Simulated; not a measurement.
Runs of the program on EuMg2Bi2. It takes space group P-3m1 (No. 164, trigonal). Conventional cell: a = 4.772 Å, b = 4.772 Å, c = 7.837 Å, α = 90.00°, β = 90.00°, γ = 120.00°. Around Bi (site symmetry 3m) lie 4 Mg at 2.92 to 2.96 Å. Eu (site symmetry -3m) has 6 Bi at 3.38 Å as nearest neighbours. Mg (site symmetry 3m) is surrounded by 4 Bi at 2.92 to 2.96 Å.

```csv
spin,fixed moment (μB),pressure (GPa),moment (μB),largest force (eV/Å)
"collinear, ferromagnetic start",8.8,(c),8.80,0.14
"collinear, program default start",0.0,0.2,0.00,(b)
"collinear, ferromagnetic start",5.2,1.0,5.20,0.37
"collinear, ferromagnetic start",7.0,1.2,7.00,0.17
"collinear, ferromagnetic start",14.0,9.3,14.00,(a)
```

Alike in all rows: task single point; level PBE; potentials or basis built-in PAW; cell as given; k mesh 6 × 6 × 3; cutoff (eV) 420; smearing fermi-dirac 0.05 eV.

Fill in the values left out.

(a) 0.82; (b) 0.33; (c) 2.1.

Caveats: the total moment is fixed, so each spin has its own Fermi level; the thresholds are loose for stress.

Timing: 5 timed runs behind this (PBE single point; inputs of 5 atoms) needed 19 to 30 s of wall time each (median 23 s), on 2 threads of Arm Neoverse N1. The hosts were shared, and the program was a development build.
